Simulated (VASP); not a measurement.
# SiO₂: band structure

SiO₂, P3_121 (no. 152), 9 atoms in the cell. PBEsol; PAW potentials Si, O (PBE set).

What the run is for: bands; k points a path segment: 32; Route: KPOINTS_OPT.

## Input

INCAR:
```
SYSTEM = SiO2
GGA = PS ; ISMEAR = 0
SIGMA = 0.03 ; LWAVE = .FALSE.
LCHARG = .FALSE. ; NBANDS = 53
PREC = Accurate ; LASPH = .TRUE.
LREAL = .FALSE. ; ALGO = Normal
EDIFF = 1E-7 ; NELM = 120
GGA_COMPAT = .FALSE. ; ENCUT = 640
EFERMI = MIDGAP
```

KPOINTS:
```
Automatic mesh
0
Gamma
  7 7 5
  0 0 0
```

KPOINTS_OPT:
```
path GMKGALHA,LM,KH
32
line-mode
reciprocal
 0.0000000000  0.0000000000  0.0000000000  G
 0.5000000000  0.0000000000  0.0000000000  M

 0.5000000000  0.0000000000  0.0000000000  M
 0.3333333333  0.3333333333  0.0000000000  K

 0.3333333333  0.3333333333  0.0000000000  K
 0.0000000000  0.0000000000  0.0000000000  G

 0.0000000000  0.0000000000  0.0000000000  G
 0.0000000000  0.0000000000  0.5000000000  A

 0.0000000000  0.0000000000  0.5000000000  A
 0.5000000000  0.0000000000  0.5000000000  L

 0.5000000000  0.0000000000  0.5000000000  L
 0.3333333333  0.3333333333  0.5000000000  H

 0.3333333333  0.3333333333  0.5000000000  H
 0.0000000000  0.0000000000  0.5000000000  A

 0.5000000000  0.0000000000  0.5000000000  L
 0.5000000000  0.0000000000  0.0000000000  M

 0.3333333333  0.3333333333  0.0000000000  K
 0.3333333333  0.3333333333  0.5000000000  H
```

POSCAR:
```
SiO2
1.0
    4.9149661767      0.0000000000      0.0000000000
   -2.4574830884      4.2564855678      0.0000000000
    0.0000000000      0.0000000000      5.4313011400
Si O
3 6
Direct
    0.4689114100      0.0000000000      0.3333333333
    0.0000000000      0.4689114100      0.6666666667
    0.5310885900      0.5310885900      0.0000000000
    0.8558288200      0.5866057100      0.8817756867
    0.7307768900      0.1441711800      0.5484423533
    0.4133942900      0.2692231100      0.2151090200
    0.1441711800      0.7307768900      0.4515576467
    0.5866057100      0.8558288200      0.1182243133
    0.2692231100      0.4133942900      0.7848909800
```

Commands:
```
cat potpaw_PBE.64/Si/POTCAR potpaw_PBE.64/O/POTCAR > POTCAR
mpirun -np 1 vasp_std > vasp.out
```

## Result

- Smallest gap over path and mesh (eV): 5.831
- Fermi level (eV): 3.885

Limits: PBEsol gaps are mostly well below measured ones.

VASP 6.6.1 took 758 s on 1 core (Intel Xeon 6975P-C (Granite Rapids)), a shared host.
